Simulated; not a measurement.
# O vacancy in SiO₂

Method: DFT PBE, scalar-relativistic, plane waves, PAW. (420 eV cutoff, 2×2×2 k-mesh, Gaussian smearing of 0.01 eV, collinear spin in charge +1 alone)

Host crystal, relaxed:

```xyz
12
Lattice="2.5511 -4.3953 0.0069 2.5511 4.3953 0.0069 -0.2188 0.0000 8.4193" Properties=species:S:1:pos:R:3 pbc="T T T"
Si    2.7769   -1.7601    6.0014
Si    2.7596    1.1912    7.0576
Si    2.8863    1.7601    1.7917
Si    2.8690   -1.1912    2.8479
O     3.1483    1.5162    0.2139
O     3.1604    0.3911    2.6242
O     1.3569   -1.4980    2.3371
O     3.0389   -1.5162    4.4236
O     1.2475    1.4980    6.5467
O     1.2517   -2.2864    6.2036
O     3.0510   -0.3911    6.8338
O     1.3612    2.2864    1.9939
```

Supercell of 36 atoms, rows in host cell vectors: -1 1 0; 2 1 0; -1 -1 -1. Atoms relax at the host's cell, keeping the symmetry that the supercell leaves at the site. The cell is small, so energies carry finite-size errors of tenths of an eV. The host's Kohn–Sham gap is 5.55 eV. Atoms are taken from and returned to the elements' standard states. Charged cells are corrected for image charges with the computed static dielectric tensor (mean 4.0) and aligned with the host's potential at far atoms (alignment terms reach 0.26 eV). No band-filling term is added, and the Fermi level counts from the host's valence band top.

Defect: O vacancy set at (0.446, 0.791, 0.024) of the host cell. In charges +1, 0 some atom moved by up to 0.8 Å, so the relaxed defect can differ in kind from the start. Before relaxation its nearest neighbours are 2 Si at 1.62 Å.

| charge | E_f at the valence band top (eV) | over the neutral state (eV) | moment (μB) | largest move (Å) | atoms near the site |
| --- | --- | --- | --- | --- | --- |
| +1 | 4.78 | -0.25 | 1.00 | 0.75 | 1 Si at 1.53 Å, 1 Si at 1.55 Å, 1 O at 2.33 Å, 1 O at 2.37 Å, 1 O at 2.42 Å, 1 O at 2.43 Å, 1 O at 2.56 Å, 1 O at 2.65 Å |
| 0 | 5.03 | 0.00 | 0.00 | 0.71 | 1 Si at 1.25 Å, 1 Si at 1.28 Å, 1 O at 2.28 Å, 1 O at 2.29 Å, 1 O at 2.39 Å, 1 O at 2.41 Å, 1 O at 2.52 Å, 1 O at 2.57 Å |

Among the charges computed the stable one is +1 at the valence band top, changing to 0 at 0.25 eV. Other sites of the defect weren't tried.

Timing: 5 of the runs behind this (inputs of 2 to 36 atoms) took 1.4 s to 3.4 min of wall time each (median 39 s), on 1 to 4 threads (processor not recorded). Among them: PBE single point (36 atoms), 6 s on 4 threads; PBE relaxation (2 runs, 35 atoms), 90 s to 3.4 min each on 4 threads. This isn't a like-for-like benchmark. The program was a development build.
